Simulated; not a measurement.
# A relaxed cell of HgI$_{2}$ against its rivals

Atoms and cell were relaxed at zero pressure (6.4 % in volume from the start). The relaxed cell:

```xyz
6
Lattice="4.4510 0.0000 0.0000 0.0000 4.4510 0.0000 0.0000 0.0000 12.9891" Properties=species:S:1:pos:R:3 pbc="T T T"
Hg    0.0000    0.0000    0.0000
Hg    2.2255    2.2255    6.4946
I     0.0000    2.2255    1.7571
I     0.0000    2.2255    8.2517
I     2.2255    0.0000    4.7374
I     2.2255    0.0000   11.2320
```

Space group P4_2/nmc (No. 137); conventional cell a = 4.451 Å, b = 4.451 Å, c = 12.989 Å, α = 90.00°, β = 90.00°, γ = 90.00°.

Method: r2SCAN, PAW datasets, plane waves to 500 eV, 6×6×2 Γ-centred mesh, gaussian occupations of width 0.040 eV. Spin: none; no U, no spin-orbit coupling.

Problem. What is its formation energy?

Solution. -0.361 eV an atom at 0 K against the elements' lowest computed crystals and the free molecules of gases, with no empirical correction.

Problem. Is it stable against splitting into other phases?

Solution. Among the phases that we computed and relaxed alike, the lowest mixture with other formulas is 33 % I + 67 % HgI (shares of atoms). The cell lies 149 meV an atom below it, so this formula doesn't split. No lower structure of the same formula is in the table beyond the error of 20 meV, so it is stable at this level.

The start was: a database entry at a slightly scaled volume.

Caveats: differences under 20 meV an atom lie within the error of meshes and cutoff; the relaxation keeps the start's symmetry, so a distorted cell may lie lower; no dispersion correction, which matters between weakly bound layers; no spin-orbit coupling, which can move compounds of heavy elements by tens of meV.

The run behind this (6 atoms in its input) took 2.9 min (wall time) on 2 threads of Arm Neoverse V2. Command: `dft run input.yaml --threads 2 --pin off --max-ram 3584MiB --backend cpu --events-out ev --progress --plain --runs-dir out`. The host was shared, and the program was a development build.
